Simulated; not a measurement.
Runs of the program on ZnNi. The structure is cubic, space group Pm-3m (No. 221). The conventional cell has a = 2.908 Å, b = 2.908 Å, c = 2.908 Å, α = 90.00°, β = 90.00°, γ = 90.00°. Zn (site symmetry m-3m) is surrounded by 8 Ni at 2.52 Å. Ni (site symmetry m-3m) has 8 Zn at 2.52 Å as nearest neighbours.

```csv
task,level,spin,U,fixed moment (μB),cell,k mesh,cutoff (eV),smearing,gap on the mesh (eV),pressure (GPa),moment (μB)
single point,PBE,"collinear, ferromagnetic start",-,-,as given,9 × 9 × 9,303,gaussian 0.1 eV,none,-2.4,(a)
density of states,PBEsol+U,"collinear, ferromagnetic start",Ni d U = 5 eV,-,as given,9 × 9 × 9,303,methfessel-paxton 0.1 eV,none,-11.0,0.19
single point,LDA,"collinear, ferromagnetic start",-,-,as given,9 × 9 × 9,303,gaussian 0.1 eV,none,(b),0.00
phonons,PBE+D4+U,"collinear, program default start",Ni d U = 6.2 eV,-,as given,7 × 7 × 7,325,fermi-dirac 0.02 eV,none,-,0.19
```

Alike in all rows: potentials or basis all-electron LAPW, scalar-relativistic; basis error allowed 0.001 eV/atom.

Question: Estimate the missing entries.

Answer: (a) 0.13; (b) -15.7.

Caveats: the magnetic state may not be the lowest (some runs); U is the effective U less J, on atomic orbitals that reach past the spheres (some runs); the U is typed as a test and isn't derived for this compound (some runs); so large a pressure means that the cell lies far from this level's equilibrium, or that cutoff or potentials fall short (some runs); the starting moments weren't kept (some runs); the k mesh is thin for a metal, which can move the energy by tens of meV per atom (some runs); a metal's response needs a denser mesh (some runs).

A gap of «none» marks a metal or a gap under the smearing width.

Cost: 4 timed runs behind this took 11 to 67 s of wall time each, on 2 threads of Arm Neoverse V2. Among them: LDA single point (2 atoms), 11 s; PBE single point (2 atoms), 11 s; PBE+D4+U phonon run, 67 s. Launch command: `dft run input.yaml --threads 2 --pin off --max-ram 6144MiB --backend cpu --events-out ev --progress --plain --runs-dir out`. The times give a sense of scale, and aren't a controlled comparison. The hosts were shared, so the times are rough. The program was a development build.
